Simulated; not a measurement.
# ScGa3 (Pm-3m): a series of runs

One crystal, ScGa3, is run at these levels: BLYP, PBE; tasks: relaxation of cell and atoms, single point.

All numbers are computed with an electronic-structure code; they aren't measurements. Logs are shortened: lines on timing, memory, paths and dates and some standing lists are left out, and cuts for length are marked.

### 1 Starting point

It takes space group Pm-3m (No. 221, cubic). The conventional cell has a = 4.095 Å, b = 4.095 Å, c = 4.095 Å, α = 90.00°, β = 90.00°, γ = 90.00°. Ga (site symmetry 4/mmm) has 8 Ga at 2.90 Å and 4 Sc at 2.90 Å as nearest neighbours. Around Sc (site symmetry m-3m) lie 12 Ga at 2.90 Å.

### 2 Relaxation of cell and atoms, BLYP

Contents of input.yaml:

```yaml
crystal:
  lattice:
    - [4.095, 0.0, 0.0]
    - [0.0, 4.095, 0.0]
    - [0.0, 0.0, 4.095]
  atoms:
    - { symbol: Ga, position: [0.5, 0.5, 0.0] }
    - { symbol: Ga, position: [0.5, 0.0, 0.5] }
    - { symbol: Ga, position: [0.0, 0.5, 0.5] }
    - { symbol: Sc, position: [0.0, 0.0, 0.0] }
hamiltonian:
  xc: blyp
  pseudopotentials: { kind: paw }
kpoints:
  mp_grid: { grid: [7, 7, 7] }
scf:
  occupations: { method: fermi_dirac, width: 0.05 }
output:
  forces: true
  stress: true
  eigenvalues: true
relax:
  f_tol: 0.01
  max_steps: 40
  cell: { stress_tol: 0.05 }
```

Potentials or basis: built-in PAW.

Command:

```console
> dft run input.yaml --threads 2 --pin off --max-ram 5632MiB --backend cpu --events-out ev --progress --plain --runs-dir out
```

What it wrote:

```text
Warning: RAYON_NUM_THREADS=2 ignored (pool sized by the plan → 2); use --threads N
Engine: dft, x86_64-unknown-linux-gnu
Pseudopotentials: kind: paw
Pseudopotential: Ga, paw, valence charge 13, recommended cutoff 420 eV (normal), Ga.paw
Pseudopotential: Sc, paw, valence charge 11, recommended cutoff 420 eV (normal), Sc.paw
Functional definition: BLYP
  parameter beta = 0.0042
  parameter a = 0.04918
  parameter b = 0.132
  parameter c = 0.2533
  parameter d = 0.349
  exchange = b88_x(beta = beta)
  correlation = lyp_c(a = a, b = b, c = c, d = d)
Crystal: 4 atoms, lattice volume = 68.669 Å³
Basis set: ecut = 420 eV, 1357 PW (Γ), exchange–correlation on 60×60×60 points (8 copies of the dense FFT grid, shifted against one another)
Bands: 30, of which v1, the nominal top of the filled ones, is band 25 counted from 1 (24 counted from 0)
Symmetry: 48 space group operations
Space group: Pm-3m (ITA 221), of the structure as read, at distance tolerance 4.1e-5 Å
k-points: 20 of 343
Non-local potential: Ga, projectors of the file, l = 0: 2, l = 1: 2, l = 2: 3, l = 3: 1
Non-local potential: Sc, projectors of the file, l = 0: 3, l = 1: 2, l = 2: 3, l = 3: 1
PAW form: soft (Blöchl's): semilocal exchange-correlation on the pseudo side does not see the compensation charge
PAW frozen core: Ga, regenerated for the run's functional, and the local potential with it (the file was generated under x = pbe(κ = 0.804, μ = 0.2195149727645171), c = pbe(β = 0.06672455060314922))
PAW frozen core: Sc, regenerated for the run's functional, and the local potential with it (the file was generated under x = pbe(κ = 0.804, μ = 0.2195149727645171), c = pbe(β = 0.06672455060314922))
PAW one-centre angular grid: Ga, 590 points (default); XC on 64 Gauss nodes
PAW one-centre angular grid: Sc, 590 points (default); XC on 64 Gauss nodes
Initial density: superposition of atomic densities (neutral atoms: chi_scale 0, normalization atom), corrected by the library's trained network
Initial wavefunctions: pseudopotential atomic-orbital guess
Functional: x = b88, c = lyp
SCF iter   1: F=—  HF=-13521.723980 eV  |F-HF|=—  |Δ(HF+E_count)|=         —  Δρ=9.40e-3  dr2=4.92e-2  ethr=1.77e-3  ⟨swp⟩=5.7  Hψ=2429  notcnv=0
preconditioner: auto → Kerker (q_TF=auto, 2.588 Å⁻¹)  [metal: Δε(μ)=0.042 eV  Ē_g=15.952 eV  σ=0.050 eV  W_gap=0.20  n_scr=18 (ndim 8)  ℏωp=31.0 eV  f_vac=0.000  D(μ)=3.44/eV (n_scr^D=26)]
SCF iter   2: F=—  HF=-13521.717294 eV  |F-HF|=—  |Δ(HF+E_count)|=   6.69e-3  Δρ=5.47e-3  dr2=1.67e-2  ethr=9.85e-5  ⟨swp⟩=2.0  Hψ=850  notcnv=0  defer=3
SCF iter   3: F=—  HF=-13521.715686 eV  |F-HF|=—  |Δ(HF+E_count)|=   1.61e-3  Δρ=2.13e-3  dr2=3.26e-3  ethr=3.34e-5  ⟨swp⟩=2.8  Hψ=1106  notcnv=0  defer=3
SCF iter   4: F=—  HF=-13521.715104 eV  |F-HF|=—  |Δ(HF+E_count)|=   5.82e-4  Δρ=6.39e-4  dr2=2.41e-4  ethr=6.51e-6  ⟨swp⟩=2.0  Hψ=1083  notcnv=0  defer=3
SCF iter   5: F=—  HF=-13521.715012 eV  |F-HF|=—  |Δ(HF+E_count)|=   9.21e-5  Δρ=2.40e-4  dr2=4.52e-5  ethr=4.81e-7  ⟨swp⟩=2.0  Hψ=987  notcnv=0  defer=3
SCF iter   6: F=—  HF=-13521.715026 eV  |F-HF|=—  |Δ(HF+E_count)|=   1.39e-5  Δρ=7.81e-5  dr2=5.45e-6  ethr=9.05e-8  ⟨swp⟩=2.0  Hψ=1020  notcnv=0  defer=3
SCF iter   7: F=—  HF=-13521.715028 eV  |F-HF|=—  |Δ(HF+E_count)|=   1.88e-6  Δρ=1.70e-5  dr2=2.45e-7  ethr=1.09e-8  ⟨swp⟩=2.0  Hψ=719  notcnv=0  defer=3
SCF iter   8: F=-13521.715028 eV  HF=-13521.715028 eV  |F-HF|=2.31e-10  |Δ(HF+E_count)|=   1.23e-7  Δρ=3.64e-6  dr2=8.78e-9  ethr=2.00e-10  ⟨swp⟩=4.6  Hψ=2081  notcnv=0
SCF 1 converged in 8 iterations: F = -13521.715028 eV  dr2 = 8.78e-9
relax step   1: F+E_penalty+E_count = -13521.71502802 eV  Δ(F+E_penalty+E_count) = +0.000e0 eV  max|allowed force component| = 1.199e-28 eV/Å  Δτ_max = 0.0000 Å  P = +6.678 GPa  Ω = 68.669 Å³  (8 SCF iters, dr2 threshold 1.00e-7 eV, accepted)
Crystal: 4 atoms, lattice volume = 78.034 Å³
Basis set: ecut = 420 eV, 1503 PW (Γ), exchange–correlation on 60×60×60 points (8 copies of the dense FFT grid, shifted against one another)
Initial density: handed on by an earlier stage of this run
[... 31 lines left out ...]
SCF iter   3: F=—  HF=-13521.847140 eV  |F-HF|=—  |Δ(HF+E_count)|=   7.98e-6  Δρ=6.98e-5  dr2=7.26e-6  ethr=5.37e-8  ⟨swp⟩=2.9  Hψ=1068  notcnv=0
SCF iter   4: F=—  HF=-13521.847138 eV  |F-HF|=—  |Δ(HF+E_count)|=   1.93e-6  Δρ=3.00e-5  dr2=8.02e-7  ethr=1.45e-8  ⟨swp⟩=2.0  Hψ=1056  notcnv=0
SCF iter   5: F=—  HF=-13521.847138 eV  |F-HF|=—  |Δ(HF+E_count)|=   2.58e-7  Δρ=1.12e-5  dr2=1.37e-7  ethr=2.63e-10  ⟨swp⟩=5.2  Hψ=2445  notcnv=0
SCF iter   6: F=-13521.847138 eV  HF=-13521.847138 eV  |F-HF|=1.78e-8  |Δ(HF+E_count)|=   1.99e-9  Δρ=4.75e-6  dr2=2.15e-8  ethr=2.63e-10  ⟨swp⟩=4.9  Hψ=2392  notcnv=0
SCF 4 converged in 6 iterations: F = -13521.847138 eV  dr2 = 2.15e-8
relax step   4: F+E_penalty+E_count = -13521.84713776 eV  Δ(F+E_penalty+E_count) = -2.809e-4 eV  max|allowed force component| = 6.541e-30 eV/Å  Δτ_max = 0.0000 Å  P = +0.012 GPa  Ω = 75.518 Å³  energy of the carried Pulay correction = -1.657e-3 eV  (6 SCF iters, dr2 threshold 1.31e-7 eV, accepted)
Initial wavefunctions: pseudopotential atomic-orbital guess (no wavefunctions were taken with the density)
iter 1 solved again at ethr=2.98e-8 eV; its pass at ethr=3.10e-3 eV (dr2=1.49e-5 eV) is discarded
SCF iter   1: F=—  HF=-13521.838740 eV  |F-HF|=—  |Δ(HF+E_count)|=         —  Δρ=8.75e-4  dr2=1.35e-5  ethr=2.98e-8  ⟨swp⟩=3.0  Hψ=3696  notcnv=0
preconditioner: auto → Kerker (q_TF=auto, 2.547 Å⁻¹)  [metal: Δε(μ)=0.093 eV  Ē_g=15.625 eV  σ=0.050 eV  W_gap=0.39  n_scr=18 (ndim 8)  ℏωp=29.6 eV  f_vac=0.000  D(μ)=1.88/eV (n_scr^D=18)]
SCF iter   2: F=—  HF=-13521.846141 eV  |F-HF|=—  |Δ(HF+E_count)|=   7.40e-3  Δρ=4.46e-4  dr2=4.18e-6  ethr=2.69e-8  ⟨swp⟩=2.4  Hψ=849  notcnv=0
SCF iter   3: F=—  HF=-13521.848734 eV  |F-HF|=—  |Δ(HF+E_count)|=   2.59e-3  Δρ=4.16e-5  dr2=2.19e-7  ethr=8.35e-9  ⟨swp⟩=2.0  Hψ=1021  notcnv=0
SCF iter   4: F=—  HF=-13521.848753 eV  |F-HF|=—  |Δ(HF+E_count)|=   1.89e-5  Δρ=6.38e-6  dr2=1.60e-8  ethr=4.37e-10  ⟨swp⟩=2.0  Hψ=1023  notcnv=0
SCF iter   5: F=—  HF=-13521.848753 eV  |F-HF|=—  |Δ(HF+E_count)|=   1.67e-7  Δρ=2.36e-6  dr2=4.34e-9  ethr=3.20e-11  ⟨swp⟩=2.0  Hψ=1104  notcnv=0
SCF iter   6: F=—  HF=-13521.848753 eV  |F-HF|=—  |Δ(HF+E_count)|=   4.48e-9  Δρ=1.33e-6  dr2=1.02e-9  ethr=8.68e-12  ⟨swp⟩=2.0  Hψ=1018  notcnv=0
SCF iter   7: F=—  HF=-13521.848753 eV  |F-HF|=—  |Δ(HF+E_count)|=   5.35e-9  Δρ=2.80e-7  dr2=6.57e-11  ethr=2.05e-12  ⟨swp⟩=2.0  Hψ=1084  notcnv=0
SCF iter   8: F=-13521.848753 eV  HF=-13521.848753 eV  |F-HF|=3.64e-12  |Δ(HF+E_count)|=  3.26e-10  Δρ=8.42e-8  dr2=8.46e-12  ethr=1.00e-12  ⟨swp⟩=4.0  Hψ=1967  notcnv=0
SCF 5 converged in 8 iterations: F = -13521.848753 eV  dr2 = 8.46e-12
relax step   5: F+E_penalty+E_count = -13521.84875337 eV  Δ(F+E_penalty+E_count) = -1.616e-3 eV  max|allowed force component| = 4.889e-30 eV/Å  Δτ_max = 0.0000 Å  P = +0.015 GPa  Ω = 75.518 Å³  stress off target by 1.46e-2 GPa  SCF on the basis re-selected at this cell (its energy is not comparable with the rows above)  (8 SCF iters)
basis re-selected at this cell: Δ(F+E_penalty+E_count) = -1.616e-3 eV, ΔP = +0.002 GPa vs the last step (what re-selecting the basis moved, of the pressure what is left beyond the Pulay correction that the steps carried, after the strain that the cell walked since its last selection, with what the two solves' SCF thresholds leave and, on support functions, any second-order correction that the steps lacked; it is no measure of the basis error at this ecutwfc). This SCF's stress stands 1.46e-2 GPa from its target on what of the cell is left free (relax.cell.stress_tol is 5.00e-2 GPa) and its largest allowed force component is 4.89e-30 eV/Å (relax.f_tol is 1.00e-2 eV/Å): within both
SCF converged after 8 iterations
Free energy (F): -13521.848753 eV
Harris-Foulkes:  -13521.848753 eV  (|F-HF|=3.64e-12)
Internal energy: -13521.832784 eV  (E = F + TS)
E sigma→0 (E₀):  -13521.840769 eV
Entropy (-TS):   -0.015969 eV (-3.992 meV/atom)
Fermi energy:    10.898598 eV
--- Per-component energies (eV) ---
  E_band       = -215.082261
  E_kinetic    = 609.290203
  E_local      = -6092.995013  (includes V_loc(G=0)·N_el)
  E_nonlocal   = 1335.611577
  E_hartree    = 2780.609903
  E_xc         = -309.031856
  E_vxc        = -298.706512  (∫ρ·V_xc dr)
  E_paw        = -6952.827859  (= ΣΔE_a)
  E_vpaw       = -1329.501950  (= ΣTr[D̂ρ^β])
  E_aug_tail   = -0.000365  (compensation charges beyond the density's cutoff)
  E_ewald      = -4892.555320
  E_core_change = 0.065945  (= ΣΔE_core)
  E_smearing   = -0.015969  (= −TS)
  E_closure    = 0.000000  (closes the sum)
  Σ components = -13521.848753   (vs F -13521.848753, Δ=0.00e0)
--- Forces (eV/Å), atoms counted from 1 ---
  atom   1  Ga    -0.00000000    -0.00000000     0.00000000
  atom   2  Ga    -0.00000000    -0.00000000     0.00000000
  atom   3  Ga    -0.00000000     0.00000000     0.00000000
  atom   4  Sc    -0.00000000     0.00000000     0.00000000
  max |Σ_I F_I| component: 9.89e-30 eV/Å
--- Stress (GPa, compression-positive) ---
        0.014553      -0.000000      -0.000000
       -0.000000       0.014553      -0.000000
        0.000000      -0.000000       0.014553
  P = ⅓ Tr σ = 0.0146 GPa (0.146 kbar)
--- Band table (eV; the first three rows and the last of 20) ---
  k-point 0: bands = ["-38.7346", "-17.4521", "-17.4521", "-17.4521", "-4.1076", "-4.0946", "-4.0946", "-4.0946", "-3.9767", "-3.9767", "-3.8799", "-3.8799", "-3.8799", "-3.8451", "-3.8451", "-3.7417", "-3.7417", "-3.7417", "-3.7400", "0.7028", "7.7057", "7.7057", "9.2952", "9.2952", "9.2952", "12.4384", "12.4384", "12.4384", "13.7019", "13.7019"]
  k-point 1: bands = ["-38.7345", "-17.4557", "-17.4520", "-17.4520", "-4.0950", "-4.0911", "-4.0794", "-4.0794", "-3.9730", "-3.9650", "-3.8831", "-3.8791", "-3.8791", "-3.8540", "-3.8449", "-3.7601", "-3.7601", "-3.7483", "-3.7417", "0.8757", "6.6147", "7.8492", "9.3513", "9.3513", "10.1255", "12.3454", "12.3454", "12.4532", "12.8398", "13.7948"]
  k-point 2: bands = ["-38.7342", "-17.4637", "-17.4517", "-17.4517", "-4.0828", "-4.0620", "-4.0361", "-4.0361", "-3.9637", "-3.9341", "-3.8909", "-3.8795", "-3.8790", "-3.8790", "-3.8449", "-3.8090", "-3.8090", "-3.7711", "-3.7417", "1.3844", "5.0360", "8.2737", "9.4687", "9.4687", "11.2008", "11.4742", "12.2677", "12.2677", "12.4872", "13.8804"]
  k-point 19: bands = ["-38.7328", "-17.4650", "-17.4648", "-17.4648", "-4.0328", "-4.0208", "-4.0208", "-4.0091", "-3.9707", "-3.9707", "-3.9597", "-3.8958", "-3.8836", "-3.8836", "-3.8484", "-3.8484", "-3.7636", "-3.7636", "-3.7513", "4.7378", "5.4219", "5.4219", "7.5625", "8.4361", "8.4361", "8.5092", "13.1064", "13.1064", "13.4237", "13.9135"]
--- Relaxed structure (4 steps of the walk, 4 accepted, 1 SCFs on fresh bases) ---
  F+E_penalty+E_count = -13521.84875337 eV   max|allowed force component| = 4.889e-30 eV/Å   (the final SCF, on the basis selected at the relaxed cell)
  cell:  # Å, volume = 75.5177 Å³
    - [4.226845072868116, 2.600005424922768e-33, 1.6691392851356043e-33]
    - [2.343214765671137e-33, 4.226845072868116, 3.209883240645393e-35]
    - [1.6691392851356043e-33, 9.62964972193618e-35, 4.226845072868116]
  atoms:
    - { symbol: Ga, position: [0.5, 0.5, 3.135417084878178e-35] }
    - { symbol: Ga, position: [0.5, 2.508333667903448e-34, 0.5] }
    - { symbol: Ga, position: [-6.803855074188546e-33, 0.5, 0.5] }
    - { symbol: Sc, position: [2.4769794970546706e-33, -2.006666934322884e-33, 3.1354170848800783e-35] }
```

It took 39 s on 2 threads of Intel Xeon at 2.50GHz (Skylake/Cascade Lake), shared host; peak memory 0.4 GiB.

What came out:

| Quantity | Value |
| --- | --- |
| Free energy | -13521.8488 eV |
| Relaxed volume | 18.88 Å³/atom |
| Relaxed cell | a = 4.227 Å, b = 4.227 Å, c = 4.227 Å, α = 90.00°, β = 90.00°, γ = 90.00° |
| Space group after relaxing (to 0.05 Å) | Pm-3m (No. 221) |
| Energy gained by relaxing | 33.4 meV/atom |
| Ionic steps | 5 |
| Pressure after relaxing | 0.0 GPa |
| Band gap on the k mesh | none (metal or under the smearing width) |

Step by step:
| step | energy change (eV) | largest force (eV/Å) | volume (Å³) |
| --- | --- | --- | --- |
| 1 | 0.0000 | 0.0000 | 68.67 |
| 2 | -0.1170 | 0.0000 | 78.03 |
| 3 | -0.1318 | 0.0000 | 75.83 |
| 4 | -0.1321 | 0.0000 | 75.52 |
| 5 | -0.1337 | 0.0000 | 75.52 |

Final structure:
```yaml
crystal:
  lattice:
    - [4.22685, 0.00000, 0.00000]
    - [0.00000, 4.22685, 0.00000]
    - [0.00000, 0.00000, 4.22685]
  atoms:
    - { symbol: Ga, position: [0.50000, 0.50000, 0.00000] }
    - { symbol: Ga, position: [0.50000, 0.00000, 0.50000] }
    - { symbol: Ga, position: [0.00000, 0.50000, 0.50000] }
    - { symbol: Sc, position: [0.00000, 0.00000, 0.00000] }
```

Levels at points of the mesh, in eV from the Fermi level:
```tsv
k point	band 22	band 23	band 24	band 25	band 26	band 27	band 28	band 29
(0.00, 0.00, 0.00)	-3.19	-1.60	-1.60	-1.60	1.54	1.54	1.54	2.80
```

Caveat: the plane-wave basis is chosen anew once the cell has moved, so the energies of steps on either side of that aren't comparable; the PAW data sets come from PBE, with cores solved anew for the run's functional, which leaves a small shift of forces and pressure. Zero-point motion and thermal expansion aren't in these numbers.

### 3 Single point, PBE

Edit input.yaml of step 2 so:

```diff
@@ -11,3 +11,3 @@
 hamiltonian:
-  xc: blyp
+  xc: pbe
   pseudopotentials: { kind: paw }
@@ -16,3 +16,3 @@
 scf:
-  occupations: { method: fermi_dirac, width: 0.05 }
+  occupations: { method: gaussian, width: 0.012 }
 output:
@@ -21,5 +21,5 @@
   eigenvalues: true
-relax:
-  f_tol: 0.01
-  max_steps: 40
-  cell: { stress_tol: 0.05 }
+  write_density: true
+  write_potential: true
+  elf: true
+  volumetric_format: npy
```

Potentials or basis: built-in PAW.

Command:

```console
> dft run input.yaml --threads 2 --pin off --max-ram 5632MiB --backend cpu --events-out ev --progress --plain --runs-dir out
```

It took 8 s on 2 threads of Intel Xeon at 2.50GHz (Skylake/Cascade Lake), shared host; peak memory 0.39 GiB.

Results (log left out):

```
Free energy            : -13486.8162 eV
Pressure               : 1.2 GPa
Band gap on the k mesh : none (metal or under the smearing width)
```

Levels at points of the mesh, in eV from the Fermi level:
| k point | band 23 | band 24 | band 25 | band 26 | band 27 | band 28 |
| --- | --- | --- | --- | --- | --- | --- |
| (0.00, 0.00, 0.00) | -1.93 | -1.93 | -1.93 | 1.74 | 1.74 | 1.74 |
